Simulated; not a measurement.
## GaAs with Zn replacing Ga — gradients around a point defect

Defect: Zn replacing Ga, cell charge -1, 54 atoms; a supercell of GaAs (zinc blende type, F-43m) built from a structure deposited in the COD, with the ions relaxed around the defect (PBE).

```cif
data_ZnGa26As27
_symmetry_space_group_name_H-M 'F-43m'
_symmetry_Int_Tables_number 216
_cell_length_a 16.9611
_cell_length_b 16.9611
_cell_length_c 16.9611
_cell_angle_alpha 90.000
_cell_angle_beta 90.000
_cell_angle_gamma 90.000
loop_
_atom_site_label
_atom_site_type_symbol
_atom_site_symmetry_multiplicity
_atom_site_Wyckoff_symbol
_atom_site_fract_x
_atom_site_fract_y
_atom_site_fract_z
Zn Zn 4 a 0.0000 0.0000 0.0000
Ga2 Ga 48 h 0.1658 0.9983 0.1658
Ga5 Ga 16 e 0.3330 0.8330 0.1670
Ga9 Ga 16 e 0.6664 0.6664 0.3336
Ga15 Ga 24 f 0.5000 0.6672 0.5000
As28 As 16 e 0.0822 0.9178 0.0822
As29 As 24 g 0.2500 0.9171 0.2500
As33 As 48 h 0.5834 0.7507 0.4166
As41 As 16 e 0.4166 0.5834 0.4166
As54 As 4 c 0.7500 0.2500 0.7500
```

One atom of each set is listed; the run and its k-mesh use a cell of 54 atoms with edges of 11.99, 11.99, 11.99 Å.

All values are calculated (DFT, PBE, plane waves and PAW (field gradients read without the response of the frozen cores, which leaves them typically 4 to 6 % off), scalar-relativistic, 420 eV cutoff, Γ-centred 3×3×3 k-points, Fermi–Dirac smearing 0.01 eV, cell charge -1), not measured.

V_zz is the principal component of the electric field gradient with the largest magnitude, η = (V_xx − V_yy)/V_zz and C_Q = eQV_zz/h.

Moments used: Q(67Zn) = 122.0 mb; Q(75As) = 311.0 mb; Q(69Ga) = 171.0 mb.

Problem. List the sites by distance from the defect with their parameters.

Solution. The run is not spin-polarised.

```tsv
site	atoms alike	distance (Å)	V_zz (10²¹ V/m²)	η	C_Q (MHz)
Zn	1	0.00	0.00	–	0
As28	4	2.42	-7.89	0.00	-59.3
Ga2	12	3.98	-1.67	0.40	-6.92
As33	12	4.68	0.52	0.91	3.90
Ga15	6	5.64	0.30	0.83	1.23
As29	6	6.16	-1.07	0.67	-8.08
Ga5	4	6.92	0.33	0.00	1.37
As54	1	7.34	0.00	–	0
```

The nearest sites are listed, then the nearest (where missing) and the farthest of each element: 8 of 10 sites, with |V_zz| up to 0.23 on the others.

In the pure host every site is cubic and has no gradient, so all of these come from the defect and its images.

The impurity has 4 As at 2.42 Å.

The defect repeats with the cell of 54 atoms, so it feels its images. As29, Ga5 and As54 lie about as near to a second image as to the first, so V_zz and η there (zeros too) aren't those beside a lone defect. The relaxation keeps the site symmetry -43m of the start, so the impurity can't leave its site; a start off the site could end lower. A uniform background compensates the cell's charge. With a gap of 0.5 eV on this mesh, small gradients can still move by 0.1 × 10²¹ V/m² or more as the k-mesh gets denser. Where η is near 1 the sign of V_zz means little.

Timing: the run behind this (54 atoms in its input) took 3 min of wall time on 4 threads of Intel Xeon 6975P-C (Granite Rapids), with a peak memory of 5.5 GiB. The command was `dft run input.yaml --threads 4 --pin off --max-ram 8192MiB --backend cpu --events-out ev --progress --plain --runs-dir out`. The machine was shared, so the time is rough. The program was a development build.
